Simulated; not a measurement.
**Na2SnF6 — 23Na NMR of the central transition**

Cell: a computed structure from the Materials Project (it need not be an observed phase), taken as it stands.

Space group P4_2/mnm (No. 136); a = 5.0226, c = 10.0306 Å.

| site | Wyckoff | site symmetry | x | y | z |
| --- | --- | --- | --- | --- | --- |
| Na | 4e | 2.mm | 0.0000 | 0.0000 | 0.3362 |
| Sn | 2a | m.mm | 0.0000 | 0.0000 | 0.0000 |
| F7 | 4f | m.2m | 0.7208 | 0.7208 | 0.0000 |
| F11 | 8j | ..m | 0.6877 | 0.6877 | 0.3537 |

One atom of each set is listed.

All values are calculated (DFT, PBE, plane waves and PAW, scalar-relativistic, 420 eV cutoff, Γ-centred 4×4×2 k-points, Fermi–Dirac smearing 0.02 eV), not measured.

23Na has I = 3/2 and Q = 104.0 mb (Pyykkö 2018); at 7.05 T its Larmor frequency is ν₀ = 79.4 MHz. Only the quadrupole interaction is simulated: positions count from each site's isotropic chemical shift, and J coupling is left out, as are shift anisotropy and dipolar coupling, which fast spinning averages.

Simulated pattern of one Na site (fast magic-angle spinning, Gaussian broadening 0.03 kHz):

| offset (kHz) | height |
| --- | --- |
| -1.356 | 0 |
| -1.310 | 0 |
| -1.264 | 9 |
| -1.217 | 15 |
| -1.171 | 16 |
| -1.125 | 16 |
| -1.078 | 17 |
| -1.032 | 18 |
| -0.986 | 19 |
| -0.940 | 20 |
| -0.893 | 22 |
| -0.847 | 23 |
| -0.801 | 25 |
| -0.754 | 30 |
| -0.708 | 61 |
| -0.662 | 86 |
| -0.616 | 100 |
| -0.569 | 72 |
| -0.523 | 55 |
| -0.477 | 47 |
| -0.431 | 42 |
| -0.384 | 38 |
| -0.338 | 35 |
| -0.292 | 32 |
| -0.245 | 30 |
| -0.199 | 28 |
| -0.153 | 27 |
| -0.107 | 25 |
| -0.060 | 24 |
| -0.014 | 18 |
| 0.032 | 1 |
| 0.079 | 0 |

Q: Which |C_Q| and η does the pattern imply?

A: The pattern spans 1.28 kHz before broadening and its centre of gravity is at -0.581 kHz, which fixes P_Q; the places of the horns and steps fix η. That gives P_Q = 1.36 MHz, |C_Q| = 1.19 MHz and η = 0.95. The sign of C_Q can't be read from the pattern.

Run time: the run behind this (18 atoms in its input) took 30 s (wall time) on one thread of Intel Xeon Platinum 8488C (Sapphire Rapids). Launch command: `dft run input.yaml --threads 1 --pin off --max-ram 2560MiB --backend cpu --events-out ev --progress --plain --runs-dir out`. The host was shared, and the program was a development build.
